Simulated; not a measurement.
# TiPt (Pm-3m) in the unnamed code: notebook

One crystal, TiPt, is run at these levels: HSE06; tasks: single point, equation of state.

Everything below comes from runs of the unnamed code. Logs are shortened: lines on timing, memory, paths and dates and some standing lists are left out, and cuts for length are marked.

## 1. Starting point

Symmetry: Pm-3m, No. 221, cubic system. Conventional cell: a = 3.192 Å, b = 3.192 Å, c = 3.192 Å, α = 90.00°, β = 90.00°, γ = 90.00°. Pt (site symmetry m-3m) is surrounded by 8 Ti at 2.76 Å. Ti (site symmetry m-3m) is surrounded by 8 Pt at 2.76 Å.

## 2. Single point, HSE06, 15.29 Å³/atom (volume scaled by 0.94)

input reads:

```
crystal:
  lattice:
    - [3.126838859, 0.0, 0.0]
    - [0.0, 3.126838859, 0.0]
    - [0.0, 0.0, 3.126838859]
  atoms:
    - { symbol: Pt, position: [0.0, 0.0, 0.0] }
    - { symbol: Ti, position: [0.5, 0.5, 0.5] }
hamiltonian:
  xc: hse06
  pseudopotentials: { kind: paw }
kpoints:
  mp_grid: { grid: [6, 6, 6] }
scf:
  occupations: { method: fermi_dirac, width: 0.05 }
output:
  forces: true
  stress: true
  eigenvalues: true
  write_density: true
  write_potential: true
  elf: true
  volumetric_format: npy
```

Potentials or basis: unnamed-code PAW.

The program printed:

```text
Warning: output.stress: scf.convergence.dr2_threshold = 1e-7 eV (the SCF's general default) is looser than the 2e-10 eV advised for a printed stress (1e-10 eV for each atom of the cell: 2). What an SCF threshold leaves in a stress goes as its square root, and in the free energy as the threshold itself, and one threshold admits the most on a small cell: of the crystals measured, under no hybrid functional and no lock of the moments, on runs that ended without the residual-converged pass, on stresses that held no estimate of that error, the worst erred by over 100 MPa in a component at 1e-7 eV an atom and by under 5 at 1e-10. Set scf.convergence.dr2_threshold to 2e-10 eV or tighter. The threshold is an SCF's pass mark: one that does not reach it within its budget of iterations ends unconverged, or closes short of it on a stop that the run arms, and scf.convergence.dr2_threshold's page says what that costs each kind of run
Warning: output.stress: scf.exx.energy_threshold = 1e-6 eV is looser than the 2e-8 eV advised for a stress under a hybrid functional (1e-8 eV for each atom of the cell: 2). Every SCF of the exchange loop can meet its threshold on dr2 while the loop round them stops early: no threshold on dr2 bounds what that leaves in the stress. Set scf.exx.energy_threshold to 2e-8 eV or tighter. The threshold is the loop's pass mark: a loop that does not reach it within its budget of cycles ends unconverged, and scf.exx.energy_threshold's page has the law
GPUs: using 1 of 1 available (devices: 1).
Engine: dft, x86_64-unknown-linux-gnu
Pseudopotentials: kind: paw
Pseudopotential: Pt, paw, valence charge 18, recommended cutoff 420 eV (normal), Pt.paw
Pseudopotential: Ti, paw, valence charge 12, recommended cutoff 420 eV (normal), Ti.paw
Functional definition: HSE06
  parameter a = 0.25
  parameter omega = 0.11/bohr
  exchange = pbe_x - a*pbe_x_sr(omega) + a*exact_x_sr(omega)
  correlation = pbe_c
device memory: the entry about to start is reckoned to put 0.5 GiB on a device that reports 69.8 GiB free (of which the cap on the GPU budget leaves the run 18.0 GiB)
GPU FFT provider: cuFFT
GPU libraries: cuBLAS 13.8.2, cuFFT 12.4.0, cuSOLVER 12.3.4
Crystal: 2 atoms, lattice volume = 30.571 Å³
Basis set: ecut = 420 eV, 619 PW (Γ), exchange–correlation on 48×48×48 points (8 copies of the dense FFT grid, shifted against one another)
Bands: 19, of which v1, the nominal top of the filled ones, is band 15 counted from 1 (14 counted from 0)
Symmetry: 48 space group operations
Space group: Pm-3m (ITA 221), of the structure as read, at distance tolerance 3.1e-5 Å
k-points: 20 of 216
Non-local potential: Pt, projectors of the file, l = 0: 3, l = 1: 2, l = 2: 2, l = 3: 1
Non-local potential: Ti, projectors of the file, l = 0: 3, l = 1: 2, l = 2: 3, l = 3: 1
PAW form: soft (Blöchl's): semilocal exchange-correlation on the pseudo side does not see the compensation charge
PAW frozen core: Pt, regenerated for the run's functional, and the local potential with it (the file was generated under x = pbe(κ = 0.804, μ = 0.2195149727645171), c = pbe(β = 0.06672455060314922))
PAW frozen core: Ti, regenerated for the run's functional, and the local potential with it (the file was generated under x = pbe(κ = 0.804, μ = 0.2195149727645171), c = pbe(β = 0.06672455060314922))
PAW one-centre angular grid: Pt, 590 points (default); XC on 64 Gauss nodes
PAW one-centre angular grid: Ti, 590 points (default); XC on 64 Gauss nodes
Initial density: superposition of atomic densities (neutral atoms: chi_scale 0, normalization atom), corrected by the library's trained network
Initial wavefunctions: pseudopotential atomic-orbital guess
GPU buffer pool allocated for 13824 grid points (all kernels)
GPU transforms: local potential and band sums: pruned to the plane-wave sphere, on 24×24×24
Functional: x = pbe(κ = 0.804, μ = 0.2195149727645171), c = pbe(β = 0.06672455060314922), warm-up for x = pbe(κ = 0.804, μ = 0.2195149727645171) + 0.25 (exact − pbe) at short range (hse, ω = 0.20786987370883472 Å⁻¹), c = pbe(β = 0.06672455060314922); HSE06 as pw.x's `hse` composes it (authors' and Libxc's form: `xc: wpbeh`)
SCF iter   1: F=—  HF=-15024.238813 eV  |F-HF|=—  |Δ(HF+E_count)|=         —  Δρ=9.36e-3  dr2=3.84e-2  ethr=1.77e-3  ⟨swp⟩=4.8  Hψ=1398  notcnv=0
preconditioner: auto → none  [metal: Δε(μ)=0.035 eV  Ē_g=5.198 eV  σ=0.050 eV  W_gap=0.17  n_scr=6 (ndim 8)  ℏωp=25.1 eV  f_vac=0.000  D(μ)=3.86/eV (n_scr^D=56)  sad-step TF]
SCF iter   2: F=—  HF=-15024.238000 eV  |F-HF|=—  |Δ(HF+E_count)|=   8.13e-4  Δρ=5.87e-3  dr2=1.59e-2  ethr=1.28e-4  ⟨swp⟩=2.2  Hψ=769  notcnv=0
SCF iter   3: F=—  HF=-15024.236386 eV  |F-HF|=—  |Δ(HF+E_count)|=   1.61e-3  Δρ=2.56e-3  dr2=2.29e-3  ethr=5.30e-5  ⟨swp⟩=3.1  Hψ=890  notcnv=0
SCF iter   4: F=—  HF=-15024.235897 eV  |F-HF|=—  |Δ(HF+E_count)|=   4.89e-4  Δρ=1.06e-3  dr2=4.78e-4  ethr=7.64e-6  ⟨swp⟩=3.0  Hψ=805  notcnv=0
iter 5 solved again at ethr=8.97e-9 eV; its pass at ethr=1.59e-6 eV (dr2=2.69e-6 eV) is discarded
SCF iter   5: F=—  HF=-15024.235834 eV  |F-HF|=—  |Δ(HF+E_count)|=   6.27e-5  Δρ=9.64e-5  dr2=2.96e-6  ethr=8.97e-9  ⟨swp⟩=4.1  Hψ=1730  notcnv=0
[... 18 lines left out ...]
eigensolver tolerance schedule calibrated: the retry pair's looser diagonalisation under-reported the residual by θ = 0.17 (0.11/decade); ethr = c·dr2/N_el runs at the constant in force after the calibration composes with the one it found (an armed cap, an earlier calibration), c = 8.4e-2
preconditioner: auto → none  [metal: Δε(μ)=0.082 eV  Ē_g=7.007 eV  σ=0.050 eV  W_gap=0.38  n_scr=6 (ndim 8)  ℏωp=25.1 eV  f_vac=0.000  D(μ)=2.82/eV (n_scr^D=32)]
SCF iter   2: F=—  HF=-15026.285266 eV  |F-HF|=—  |Δ(HF+E_count)|=   3.02e-1  Δρ=8.50e-2  dr2=3.85e0  ethr=2.91e-3  ⟨swp⟩=4.2  Hψ=1148  notcnv=0  recentre
SCF iter   3: F=—  HF=-15025.773403 eV  |F-HF|=—  |Δ(HF+E_count)|=   5.12e-1  Δρ=9.20e-3  dr2=5.18e-2  ethr=2.91e-3  ⟨swp⟩=4.0  Hψ=1044  notcnv=0
SCF iter   4: F=—  HF=-15025.766007 eV  |F-HF|=—  |Δ(HF+E_count)|=   7.40e-3  Δρ=4.10e-3  dr2=1.25e-2  ethr=1.19e-4  ⟨swp⟩=4.1  Hψ=1002  notcnv=0
SCF iter   5: F=—  HF=-15025.781689 eV  |F-HF|=—  |Δ(HF+E_count)|=   1.57e-2  Δρ=1.80e-3  dr2=4.94e-3  ethr=2.16e-5  ⟨swp⟩=4.4  Hψ=963  notcnv=0
SCF iter   6: F=—  HF=-15025.791922 eV  |F-HF|=—  |Δ(HF+E_count)|=   1.02e-2  Δρ=2.89e-3  dr2=2.50e-3  ethr=2.19e-6  ⟨swp⟩=4.6  Hψ=1222  notcnv=0
SCF iter   7: F=—  HF=-15025.795872 eV  |F-HF|=—  |Δ(HF+E_count)|=   3.95e-3  Δρ=2.61e-3  dr2=3.11e-3  ethr=2.19e-6  ⟨swp⟩=4.2  Hψ=1016  notcnv=0
SCF iter   8: F=—  HF=-15025.796558 eV  |F-HF|=—  |Δ(HF+E_count)|=   6.86e-4  Δρ=1.94e-3  dr2=2.27e-3  ethr=2.19e-6  ⟨swp⟩=3.7  Hψ=796  notcnv=0
SCF iter   9: F=—  HF=-15025.796125 eV  |F-HF|=—  |Δ(HF+E_count)|=   4.33e-4  Δρ=6.39e-4  dr2=2.28e-4  ethr=2.19e-6  ⟨swp⟩=3.6  Hψ=883  notcnv=0
SCF iter  10: F=-15025.796040 eV  HF=-15025.796087 eV  |F-HF|=4.69e-5  |Δ(HF+E_count)|=   3.84e-5  Δρ=3.16e-4  dr2=5.03e-5  ethr=5.43e-7  ⟨swp⟩=3.6  Hψ=923  notcnv=0
SCF 2 stopped early in 10 iterations: F = -15025.796040 eV  dr2 = 5.03e-5
hybrid outer 1: dexx = +6.296e-2 eV, tail = 2.11e-4 eV
GPU FFT provider: cuFFT
GPU libraries: cuBLAS 13.8.2, cuFFT 12.4.0, cuSOLVER 12.3.4
GPU buffer pool allocated for 13824 grid points (all kernels)
GPU transforms: local potential and band sums: pruned to the plane-wave sphere, on 24×24×24
Exchange kernel: α = 0.2500, screened, ω = 0.2079 Å⁻¹, Wigner–Seitz truncation, v(0) = 1043.8433 eV·Å³, q-mesh 6×6×6, nearest image of the exchange supercell L = 18.76 Å, pair-density grid 15×15×15, without the augmentation charges, whose exchange is taken in its separable form by FFT convolution over the k-point mesh (sized by the pseudopotential files, 24×24×24 at the most), smooth part of the exact exchange by density-matrix convolution in up to 2.69 GiB of GPU memory as planned if the GPU has room (build and FFT work areas not counted)
Frozen-core exchange: fock
SCF iter   1: F=—  HF=-15025.795214 eV  |F-HF|=—  |Δ(HF+E_count)|=         —  Δρ=1.22e-4  dr2=2.77e-6  ethr=3.52e-6  ⟨swp⟩=3.6  Hψ=879  notcnv=0
preconditioner: auto → none  [insulator: Δε(μ)=0.131 eV  Ē_g=6.361 eV  σ=0.050 eV  W_gap=0.57  n_scr=6 (ndim 8)  ℏωp=25.1 eV  f_vac=0.000  D(μ)=2.17/eV (n_scr^D=26)]
SCF iter   2: F=—  HF=-15025.795221 eV  |F-HF|=—  |Δ(HF+E_count)|=   7.61e-6  Δρ=1.26e-4  dr2=8.88e-6  ethr=5.60e-9  ⟨swp⟩=4.4  Hψ=1121  notcnv=0
SCF iter   3: F=—  HF=-15025.795221 eV  |F-HF|=—  |Δ(HF+E_count)|=   5.29e-7  Δρ=9.41e-5  dr2=2.97e-6  ethr=5.60e-9  ⟨swp⟩=4.0  Hψ=1003  notcnv=0
SCF iter   4: F=—  HF=-15025.795220 eV  |F-HF|=—  |Δ(HF+E_count)|=   4.36e-7  Δρ=5.30e-5  dr2=1.06e-6  ethr=5.60e-9  ⟨swp⟩=2.5  Hψ=707  notcnv=0
SCF iter   5: F=-15025.795220 eV  HF=-15025.795220 eV  |F-HF|=4.46e-9  |Δ(HF+E_count)|=   2.01e-7  Δρ=5.75e-6  dr2=7.71e-9  ethr=3.44e-9  ⟨swp⟩=3.1  Hψ=747  notcnv=0
SCF 3 converged in 5 iterations: F = -15025.795220 eV  dr2 = 7.71e-9
  Residual-converged pass: ⟨swp⟩=3.4  Hψ=977  notcnv=0  max |occ|·‖R‖ = 2.4e-6 eV (tolerance 2.4e-6 eV)  dr2=6.73e-9  dr2_onsite=6.39e-10  max |Δocc| = 3.8e-10
hybrid outer 2: dexx = +6.242e-6 eV, tail = 6.80e-8 eV, Δε = 8.32e-3 eV (about 2.82e-4 eV left of the loop's levels)
hybrid SCF converged: 2 outer / 15 inner (+9 warm-up), last move |dexx| = 6.24e-6 eV, tail = 6.80e-8 eV
Stability not checked: this state was not tested for a lower state beside it, because the functional holds exact exchange (a hybrid, or Hartree-Fock), whose exchange loop this test does not read (fock_operator; see scf.lower_state_search)
Free energy (F): -15025.795220 eV
Frozen-core exchange: fock
Harris-Foulkes:  -15025.795220 eV  (|F-HF|=4.46e-9)
Internal energy: -15025.776658 eV  (E = F + TS)
E sigma→0 (E₀):  -15025.785939 eV
Entropy (-TS):   -0.018561 eV (-9.281 meV/atom)
Fermi energy:    19.873606 eV
--- Per-component energies (eV) ---
  E_band       = -363.867339
  E_kinetic    = 913.067723
  E_local      = -2318.499460  (includes V_loc(G=0)·N_el)
  E_nonlocal   = 204.153684
  E_hartree    = 896.211695
  E_xc         = -289.144986
  E_vxc        = -339.603623  (∫ρ·V_xc dr)
  E_exx        = -103.169398  (= α·E_x^exact, valence–valence)
  E_paw        = -10470.992246  (= ΣΔE_a)
  E_vpaw       = -409.070207  (= ΣTr[D̂ρ^β])
  E_aug_tail   = 0.000317  (compensation charges beyond the density's cutoff)
  E_ewald      = -3855.204245
  E_core_change = -2.199731  (= ΣΔE_core)
  E_smearing   = -0.018561  (= −TS)
  E_closure    = -0.000012  (closes the sum)
  Σ components = -15025.795220   (vs F -15025.795220, Δ=1.82e-12)
--- Forces (eV/Å), atoms counted from 1 ---
  atom   1  Pt     0.00000000    -0.00000000     0.00000000
  atom   2  Ti     0.00000000    -0.00000000     0.00000000
  max |Σ_I F_I| component: 1.26e-29 eV/Å
--- Stress (GPa, compression-positive) ---
        6.151621       0.000000       0.000000
        0.000000       6.151621       0.000000
        0.000000       0.000000       6.151621
  P = ⅓ Tr σ = 6.1516 GPa (61.516 kbar)
--- Band table (eV; the first three rows and the last of 20) ---
  k-point 0: bands = ["-83.6294", "-42.8649", "-36.5178", "-36.5178", "-36.5178", "-17.3671", "-17.3671", "-17.3671", "9.4935", "12.6764", "12.6764", "15.8906", "15.8906", "15.8906", "21.0459", "21.0459", "22.7103", "22.7103", "22.7103"]
  k-point 1: bands = ["-83.6289", "-42.8615", "-36.5344", "-36.5159", "-36.5159", "-17.4253", "-17.3655", "-17.3655", "10.0997", "12.9128", "13.0745", "15.7572", "15.7572", "16.0423", "20.5510", "21.1236", "21.7913", "21.7913", "22.4532"]
  k-point 2: bands = ["-83.6279", "-42.8546", "-36.5669", "-36.5123", "-36.5123", "-17.5401", "-17.3623", "-17.3623", "11.5631", "13.4817", "14.1073", "15.5076", "15.5076", "16.3802", "19.4736", "20.3941", "20.5646", "20.5646", "21.9075"]
  k-point 19: bands = ["-83.6236", "-42.8081", "-36.5821", "-36.5821", "-36.5821", "-17.5367", "-17.5367", "-17.5367", "13.7517", "13.7517", "13.7517", "17.1322", "17.1322", "17.1322", "17.6722", "17.6722", "23.0412", "23.0412", "24.8026"]
```

Wall time 25 s (1 × NVIDIA H100 80GB HBM3 with 2 threads of AMD EPYC 7R13 (Zen 3), shared host); peak memory 2.1 GiB.

What came out:

| Item | Value |
| --- | --- |
| Free energy | -15025.7952 eV |
| Pressure | 6.2 GPa |
| Band gap on the k mesh | none (metal or under the smearing width) |

Caveat: the PAW data sets come from PBE, with cores solved anew for the run's functional, which leaves a small shift of forces and pressure; the thresholds are loose for stress.

## 3. Single point, HSE06, 15.61 Å³/atom (volume scaled by 0.96)

input reads:

```
crystal:
  lattice:
    - [3.1488595765, 0.0, 0.0]
    - [0.0, 3.1488595765, 0.0]
    - [0.0, 0.0, 3.1488595765]
  atoms:
    - { symbol: Pt, position: [0.0, 0.0, 0.0] }
    - { symbol: Ti, position: [0.5, 0.5, 0.5] }
hamiltonian:
  xc: hse06
  pseudopotentials: { kind: paw }
kpoints:
  mp_grid: { grid: [6, 6, 6] }
scf:
  occupations: { method: fermi_dirac, width: 0.05 }
output:
  forces: true
  stress: true
  eigenvalues: true
```

Potentials or basis: unnamed-code PAW.

Wall time 24 s (1 × NVIDIA H100 80GB HBM3 with 2 threads of AMD EPYC 7R13 (Zen 3), shared host); peak memory 2.1 GiB.

It converged, with:

| Item | Value |
| --- | --- |
| Free energy | -15025.8106 eV |
| Pressure | 1.5 GPa |
| Band gap on the k mesh | none (metal or under the smearing width) |

Caveat: the PAW data sets come from PBE, with cores solved anew for the run's functional, which leaves a small shift of forces and pressure; the thresholds are loose for stress.

## 4. Single point, HSE06, 15.94 Å³/atom (volume scaled by 0.98)

Changes to input since step 3:

```diff
@@ -2,5 +2,5 @@
   lattice:
-    - [3.1488595765, 0.0, 0.0]
-    - [0.0, 3.1488595765, 0.0]
-    - [0.0, 0.0, 3.1488595765]
+    - [3.1705765357, 0.0, 0.0]
+    - [0.0, 3.1705765357, 0.0]
+    - [0.0, 0.0, 3.1705765357]
   atoms:
@@ -19 +19,5 @@
   eigenvalues: true
+  write_density: true
+  write_potential: true
+  elf: true
+  volumetric_format: npy
```

It took 21 s on 1 × NVIDIA H100 80GB HBM3 with 2 threads of AMD EPYC 7R13 (Zen 3), shared host; peak memory 2.3 GiB.

The run converged. Its results:

| Property | Result |
| --- | --- |
| Free energy | -15025.8081 eV |
| Pressure | -2.6 GPa |
| Band gap on the k mesh | none (metal or under the smearing width) |

Caveat: the PAW data sets come from PBE, with cores solved anew for the run's functional, which leaves a small shift of forces and pressure; the thresholds are loose for stress.

## 5. Single point, HSE06, 16.26 Å³/atom

input reads:

```
crystal:
  lattice:
    - [3.192, 0.0, 0.0]
    - [0.0, 3.192, 0.0]
    - [0.0, 0.0, 3.192]
  atoms:
    - { symbol: Pt, position: [0.0, 0.0, 0.0] }
    - { symbol: Ti, position: [0.5, 0.5, 0.5] }
hamiltonian:
  xc: hse06
  pseudopotentials: { kind: paw }
kpoints:
  mp_grid: { grid: [6, 6, 6] }
scf:
  occupations: { method: fermi_dirac, width: 0.05 }
output:
  forces: true
  stress: true
  eigenvalues: true
```

Run time: 22 s. Hardware: 1 × NVIDIA H100 80GB HBM3 with 2 threads of AMD EPYC 7R13 (Zen 3), shared host; peak memory 2.3 GiB.

It converged, with:

* Free energy: -15025.7898 eV
* Pressure: -6.3 GPa
* Band gap on the k mesh: none (metal or under the smearing width)

Caveat: the PAW data sets come from PBE, with cores solved anew for the run's functional, which leaves a small shift of forces and pressure; the thresholds are loose for stress.

## 6. Single point, HSE06, 16.59 Å³/atom (volume scaled by 1.02)

Changes to input since step 5:

```diff
@@ -2,5 +2,5 @@
   lattice:
-    - [3.192, 0.0, 0.0]
-    - [0.0, 3.192, 0.0]
-    - [0.0, 0.0, 3.192]
+    - [3.2131396889, 0.0, 0.0]
+    - [0.0, 3.2131396889, 0.0]
+    - [0.0, 0.0, 3.2131396889]
   atoms:
```

Potentials or basis: unnamed-code PAW.

Run time: 25 s. Hardware: 1 × NVIDIA H100 80GB HBM3 with 2 threads of AMD EPYC 7R13 (Zen 3), shared host; peak memory 2.3 GiB.

Results (log left out):

- Free energy: -15025.7577 eV
- Pressure: -9.4 GPa
- Band gap on the k mesh: none (metal or under the smearing width)

Caveat: the PAW data sets come from PBE, with cores solved anew for the run's functional, which leaves a small shift of forces and pressure; the thresholds are loose for stress.

## 7. Single point, HSE06, 16.91 Å³/atom (volume scaled by 1.04)

Changes to input since step 6:

```diff
@@ -2,5 +2,5 @@
   lattice:
-    - [3.2131396889, 0.0, 0.0]
-    - [0.0, 3.2131396889, 0.0]
-    - [0.0, 0.0, 3.2131396889]
+    - [3.234004817, 0.0, 0.0]
+    - [0.0, 3.234004817, 0.0]
+    - [0.0, 0.0, 3.234004817]
   atoms:
```

It took 17 s on 1 × NVIDIA H100 80GB HBM3 with 2 threads of AMD EPYC 7R13 (Zen 3), shared host; peak memory 2.3 GiB.

It converged, with:

| Item | Value |
| --- | --- |
| Free energy | -15025.7139 eV |
| Pressure | -12.1 GPa |
| Band gap on the k mesh | none (metal or under the smearing width) |

Caveat: the PAW data sets come from PBE, with cores solved anew for the run's functional, which leaves a small shift of forces and pressure; the thresholds are loose for stress.

## 8. Single point, HSE06, 17.24 Å³/atom (volume scaled by 1.06)

Changes to input since step 7:

```diff
@@ -2,5 +2,5 @@
   lattice:
-    - [3.234004817, 0.0, 0.0]
-    - [0.0, 3.234004817, 0.0]
-    - [0.0, 0.0, 3.234004817]
+    - [3.2546041292, 0.0, 0.0]
+    - [0.0, 3.2546041292, 0.0]
+    - [0.0, 0.0, 3.2546041292]
   atoms:
```

Run time: 18 s. Hardware: 1 × NVIDIA H100 80GB HBM3 with 2 threads of AMD EPYC 7R13 (Zen 3), shared host; peak memory 2.3 GiB.

Results (log left out):

```yaml
Free_energy: -15025.6595 eV
Pressure: -14.6 GPa
Band_gap_on_the_k_mesh: none (metal or under the smearing width)
```

Caveat: the PAW data sets come from PBE, with cores solved anew for the run's functional, which leaves a small shift of forces and pressure; the thresholds are loose for stress.

## 9. Equation of state, HSE06

Potentials or basis: unnamed-code PAW.

This step only gathers the single runs of the series.

Results:

* Equilibrium volume: 15.72 Å³/atom
* Bulk modulus: 204 GPa
* Pressure derivative of the bulk modulus: 5.6

Energy against volume, from the lowest point:
| volume (Å³/atom) | energy (meV/atom) |
| --- | --- |
| 15.286 | 7.69 |
| 15.611 | 0.00 |
| 15.936 | 1.24 |
| 16.261 | 10.40 |
| 16.587 | 26.44 |
| 16.912 | 48.37 |
| 17.237 | 75.56 |

Caveat: the PAW data sets were made with another functional, which shifts forces and pressure a little.
